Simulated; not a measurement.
The cell is COD entry 5910117, as deposited and not checked against the literature; nothing was relaxed. It differs from other determinations.

Cu3Pt: DFT, PBE, PAW with the program's default frozen-core files, scalar-relativistic.

```yaml
crystal:
  lattice:
    - [3.71, 0.0, 0.0]
    - [0.0, 3.71, 0.0]
    - [0.0, 0.0, 3.71]
  atoms:
    - { symbol: Cu, position: [0.0, 0.5, 0.5] }
    - { symbol: Cu, position: [0.5, 0.0, 0.5] }
    - { symbol: Cu, position: [0.5, 0.5, 0.0] }
    - { symbol: Pt, position: [0.0, 0.0, 0.0] }
kpoints:
  mp_grid: { grid: [11, 11, 11] }
  band_path:
    path:
      - [0.0, 0.0, 0.0]
      - [0.0, 0.5, 0.0]
      - [0.5, 0.5, 0.0]
      - [0.0, 0.0, 0.0]
      - [0.5, 0.5, 0.5]
      - [0.0, 0.5, 0.0]
      - [0.5, 0.5, 0.5]
      - [0.5, 0.5, 0.0]
    npoints: 8
scf:
  occupations: { method: fermi_dirac, width: 0.05 }
hamiltonian:
  xc: pbe
  pseudopotentials: { kind: paw }
output:
  forces: true
  stress: true
  eigenvalues: true
  efg: { contact_densities: true }
  populations: true
  bader: true
  dos: { projected: true, de: 0.2, e_range: [-14, 8] }
```

Output:

```
Pt: output.efg is read without spin–orbit coupling, which moves field gradients at and beside such atoms by some per cent and up to a factor of two; PAW files take it under magnetization.noncollinear and magnetization.spin_orbit
Engine: dft
Pseudopotentials: kind: paw
Pseudopotential: Cu, paw, valence charge 19, recommended cutoff 420 eV (normal)
Pseudopotential: Pt, paw, valence charge 18, recommended cutoff 420 eV (normal)
Functional definition: PBE
  parameter kappa = 0.804
  parameter beta = 0.06672455060314922
  exchange = pbe_x(kappa = kappa, mu = beta*pi^2/3)
  correlation = pbe_c(beta = beta)
Crystal: 4 atoms, lattice volume = 51.065 Å³
Basis set: ecut = 420 eV, 1021 PW (Γ), exchange–correlation on 50×50×50 points (8 copies of the dense FFT grid, shifted against one another)
Bands: 45, of which v1, the nominal top of the filled ones, is band 38 counted from 1 (37 counted from 0)
Symmetry: 48 space group operations
Space group: Pm-3m (ITA 221), of the structure as read, at distance tolerance 3.7e-5 Å
k-points: 56 of 1331
Non-local potential: Cu, projectors of the file, l = 0: 3, l = 1: 2, l = 2: 3, l = 3: 1
Non-local potential: Pt, projectors of the file, l = 0: 3, l = 1: 2, l = 2: 2, l = 3: 1
PAW form: soft (Blöchl's): semilocal exchange-correlation on the pseudo side does not see the compensation charge
PAW one-centre angular grid: Cu, 590 points (default); XC on 64 Gauss nodes
PAW one-centre angular grid: Pt, 590 points (default); XC on 64 Gauss nodes
Initial density: superposition of atomic densities (neutral atoms: chi_scale 0, normalization atom), corrected by the library's trained network
Initial wavefunctions: pseudopotential atomic-orbital guess
Functional: x = pbe(κ = 0.804, μ = 0.2195149727645171), c = pbe(β = 0.06672455060314922)
SCF iter   1: F=—  HF=-32399.076351 eV  |F-HF|=—  |Δ(HF+E_count)|=         —  Δρ=2.11e-3  dr2=9.19e-4  ethr=1.77e-3  ⟨swp⟩=6.0  Hψ=8406  notcnv=0  defer=17
preconditioner: auto → Kerker (q_TF=auto, 2.909 Å⁻¹)  [metal: Δε(μ)=0.015 eV  Ē_g=9.722 eV  σ=0.050 eV  W_gap=0.07  n_scr=18 (ndim 8)  ℏωp=34.1 eV  f_vac=0.000  D(μ)=2.05/eV (n_scr^D=18)]
SCF iter   2: F=—  HF=-32399.077403 eV  |F-HF|=—  |Δ(HF+E_count)|=   1.05e-3  Δρ=1.13e-3  dr2=2.36e-4  ethr=1.23e-6  ⟨swp⟩=3.0  Hψ=5693  notcnv=0  defer=31
SCF iter   3: F=—  HF=-32399.077519 eV  |F-HF|=—  |Δ(HF+E_count)|=   1.16e-4  Δρ=3.64e-4  dr2=4.35e-5  ethr=3.15e-7  ⟨swp⟩=2.0  Hψ=3578  notcnv=0  defer=31
SCF iter   4: F=—  HF=-32399.077516 eV  |F-HF|=—  |Δ(HF+E_count)|=   3.43e-6  Δρ=1.26e-4  dr2=7.43e-6  ethr=5.80e-8  ⟨swp⟩=2.0  Hψ=3302  notcnv=0  defer=31
SCF iter   5: F=—  HF=-32399.077517 eV  |F-HF|=—  |Δ(HF+E_count)|=   7.87e-7  Δρ=4.46e-5  dr2=1.36e-6  ethr=9.90e-9  ⟨swp⟩=2.2  Hψ=3753  notcnv=0  defer=31
SCF iter   6: F=—  HF=-32399.077516 eV  |F-HF|=—  |Δ(HF+E_count)|=   1.71e-7  Δρ=1.40e-5  dr2=1.74e-7  ethr=1.82e-9  ⟨swp⟩=2.2  Hψ=3066  notcnv=0  defer=31
SCF iter   7: F=-32399.077516 eV  HF=-32399.077516 eV  |F-HF|=7.67e-9  |Δ(HF+E_count)|=   2.74e-8  Δρ=3.80e-6  dr2=9.89e-9  ethr=1.33e-10  ⟨swp⟩=7.1  Hψ=9154  notcnv=0
SCF 1 converged in 7 iterations: F = -32399.077516 eV  dr2 = 9.89e-9
  greatest PAW one-centre occupation: 1.000 electrons in one spin orbital (limit 2), on the Pt atom at site 3 (counted from 0), in its partial waves of l = 0
NSCF: frozen V_eff on 57 k-points
SCF converged after 7 iterations
Free energy (F): -32399.077516 eV
Harris-Foulkes:  -32399.077516 eV  (|F-HF|=7.67e-9)
Internal energy: -32399.060896 eV  (E = F + TS)
E sigma→0 (E₀):  -32399.069206 eV
Entropy (-TS):   -0.016620 eV (-4.155 meV/atom)
Fermi energy:    18.135328 eV
--- Per-component energies (eV) ---
  E_band       = -1189.633117
  E_kinetic    = 1538.429572
  E_local      = -13835.506004  (includes V_loc(G=0)·N_el)
  E_nonlocal   = 1372.938058
  E_hartree    = 6016.778093
  E_xc         = -530.631127
  E_vxc        = -649.784809  (∫ρ·V_xc dr)
  E_paw        = -14445.501465  (= ΣΔE_a)
  E_vpaw       = -1649.268196  (= ΣTr[D̂ρ^β])
  E_aug_tail   = 0.001009  (compensation charges beyond the density's cutoff)
  E_ewald      = -12515.569032
  E_smearing   = -0.016620  (= −TS)
  E_closure    = -0.000000  (closes the sum)
  Σ components = -32399.077516   (vs F -32399.077516, Δ=0.00e0)
--- Forces (eV/Å), atoms counted from 1 ---
  atom   1  Cu     0.00000000     0.00000000     0.00000000
  atom   2  Cu     0.00000000    -0.00000000     0.00000000
  atom   3  Cu     0.00000000    -0.00000000     0.00000000
  atom   4  Pt    -0.00000000     0.00000000    -0.00000000
  max |Σ_I F_I| component: 2.27e-28 eV/Å
--- Stress (GPa, compression-positive) ---
        2.544379      -0.000000       0.000000
        0.000000       2.544379       0.000000
        0.000000       0.000000       2.544379
  P = ⅓ Tr σ = 2.5444 GPa (25.444 kbar)
--- PAW observables at the nuclei: V_zz in 10²¹ V/m², potentials from the cell's mean, atoms counted from 1 ---
  atom   1  Cu V_zz =    +2.580152   η = 0.0000   by run symmetry: allowed
            electrostatic potential = -3765.299983 V   contact ρ = 147558.946082 e/Å³
  atom   2  Cu V_zz =    +2.580152   η = 0.0000   by run symmetry: allowed
            electrostatic potential = -3765.299983 V   contact ρ = 147558.946082 e/Å³
  atom   3  Cu V_zz =    +2.580152   η = 0.0000   by run symmetry: allowed
            electrostatic potential = -3765.299983 V   contact ρ = 147558.946082 e/Å³
  atom   4  Pt V_zz =    -0.000000   η = 0.0000   by run symmetry: forbidden
            electrostatic potential = -16120.547717 V   contact ρ = 12084526.054966 e/Å³
--- Band table (eV; the first three rows and the last of 56) ---
  k-point 0: bands = ["-93.9945", "-93.9852", "-93.9852", "-79.7400", "-51.3949", "-51.3949", "-51.3949", "-51.3584", "-51.3584", "-51.3584", "-51.3411", "-51.3411", "-51.3411", "-33.9760", "-33.9760", "-33.9760", "8.9248", "12.7324", "12.7324", "13.6015", "13.6015", "13.6015", "13.8264", "15.4977", "15.4977", "15.4977", "16.3894", "16.3894", "16.8424", "16.9798", "16.9798", "16.9798", "17.4965", "17.4965", "18.0536", "18.0536", "18.0536", "20.0114", "20.0114", "20.0114", "25.2905", "26.9835", "26.9835", "29.7670", "29.7670"]
  k-point 1: bands = ["-93.9944", "-93.9853", "-93.9851", "-79.7400", "-51.3943", "-51.3943", "-51.3938", "-51.3586", "-51.3586", "-51.3585", "-51.3422", "-51.3415", "-51.3415", "-33.9767", "-33.9760", "-33.9760", "9.0284", "12.7798", "12.7815", "13.6312", "13.6371", "13.6371", "13.8535", "15.4640", "15.5236", "15.5236", "16.3610", "16.3989", "16.8163", "16.8725", "16.8725", "16.9798", "17.4306", "17.4606", "17.8024", "17.8024", "18.0498", "19.5002", "20.3971", "20.3971", "25.5607", "26.8803", "27.4219", "29.6995", "29.7439"]
  k-point 2: bands = ["-93.9939", "-93.9858", "-93.9851", "-79.7400", "-51.3926", "-51.3926", "-51.3907", "-51.3591", "-51.3591", "-51.3585", "-51.3454", "-51.3428", "-51.3428", "-33.9785", "-33.9760", "-33.9760", "9.3344", "12.8900", "12.9204", "13.7170", "13.7433", "13.7433", "13.9356", "15.3670", "15.6008", "15.6008", "16.2792", "16.4248", "16.5461", "16.5461", "16.7355", "16.9800", "17.2184", "17.3662", "17.3829", "17.3829", "18.0397", "18.4488", "21.2354", "21.2354", "25.8693", "26.6099", "28.7437", "29.3647", "29.3647"]
  k-point 55: bands = ["-93.9884", "-93.9882", "-93.9882", "-79.7397", "-51.4142", "-51.3848", "-51.3847", "-51.3847", "-51.3485", "-51.3485", "-51.3403", "-51.3403", "-51.3402", "-33.9818", "-33.9817", "-33.9817", "12.6250", "12.6682", "12.6682", "13.3652", "15.1810", "15.1810", "15.4289", "15.4758", "15.4758", "15.5354", "15.5354", "15.5657", "16.6736", "16.6736", "16.7377", "16.8546", "17.2930", "17.2930", "17.3578", "17.4143", "17.4143", "18.0536", "18.2586", "18.2586", "22.1525", "23.6338", "23.6338", "23.9219", "36.7211"]
--- Löwdin populations: 4 sites ---
  site symbol       q [e]
     0     Cu     18.7226
     1     Cu     18.7226
     2     Cu     18.7226
     3     Pt     18.2643
  spilling = 0.007573 (of n_electrons = 75.000000)
--- Bader charges: 4 sites ---
  site symbol  charge [e]  shift [e]
     0     Cu      0.2082     0.0029
     1     Cu      0.2082     0.0029
     2     Cu      0.2082     0.0029
     3     Pt     -0.6245     0.0087
  estimated error of the sums over rays = 3.8e-4 e
```

populations.tsv:

```
# site	symbol	l	j	q
# orbitals = lowdin
# n_electrons = 75.000000
# spilling = 0.007573
0	Cu	0_3S	-	1.996464
0	Cu	0_4S	-	0.960823
0	Cu	1_3P	-	5.999177
0	Cu	2_3D	-	9.766109
1	Cu	0_3S	-	1.996464
1	Cu	0_4S	-	0.960823
1	Cu	1_3P	-	5.999177
1	Cu	2_3D	-	9.766109
2	Cu	0_3S	-	1.996464
2	Cu	0_4S	-	0.960823
2	Cu	1_3P	-	5.999177
2	Cu	2_3D	-	9.766109
3	Pt	0_5S	-	1.981434
3	Pt	0_6S	-	1.037568
3	Pt	1_5P	-	5.996539
3	Pt	2_5D	-	9.248746
```

bader_charges.tsv:

```
# site	symbol	x_ang	y_ang	z_ang	partial_charge_e	electrons	volume_ang3	relative_density_drop	shared_charge_e	partial_wave_shift_e
# quadrature_error_electrons = 3.8e-4
0	Cu	0.0000	1.8550	1.8550	0.20818	28.79182	11.07	-	0.20818	0.00289
1	Cu	1.8550	0.0000	1.8550	0.20818	28.79182	11.07	-	0.20818	0.00289
2	Cu	1.8550	1.8550	0.0000	0.20818	28.79182	11.07	-	0.20818	0.00289
3	Pt	0.0000	0.0000	0.0000	-0.62454	78.62454	17.85	-	-0.62454	0.00866
```

Spin polarisation is left out, and whether a magnetic state lies lower isn't shown here.

Cost: the run behind this (4 atoms in its input) took 58 s of wall time on one thread (processor not recorded). The program was a development build.
